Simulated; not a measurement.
# Run times of several calculations on Tl₂MoO₄

Cell: 14 atoms, space group P-3m1, a = 6.182 Å, b = 6.182 Å, c = 8.310 Å, α = 90.00°, β = 90.00°, γ = 120.00°.

All runs are DFT with the program on 1 thread of AMD EPYC 9R45 96-Core Processor (Zen 5) (x86_64; 16 cores open to the job, memory cap 3.0 GiB, no GPU), a shared host.

Problem. Rank the runs by wall time, shortest first.
A. single point, r2SCAN, gradients read without the response of the cores, 500 eV, 5×5×3 k-points, smearing 0.02 eV
B. single point, PBE, gradients read without the response of the cores, 420 eV, 5×5×3 k-points, smearing 0.02 eV
C. single point, PBE with spin–orbit coupling, gradients read without the response of the cores, 420 eV, 5×5×3 k-points, smearing 0.02 eV

Solution. B (6.5 s, 0.67 GiB), A (13 s, 1.3 GiB), C (59 s, 1.5 GiB).
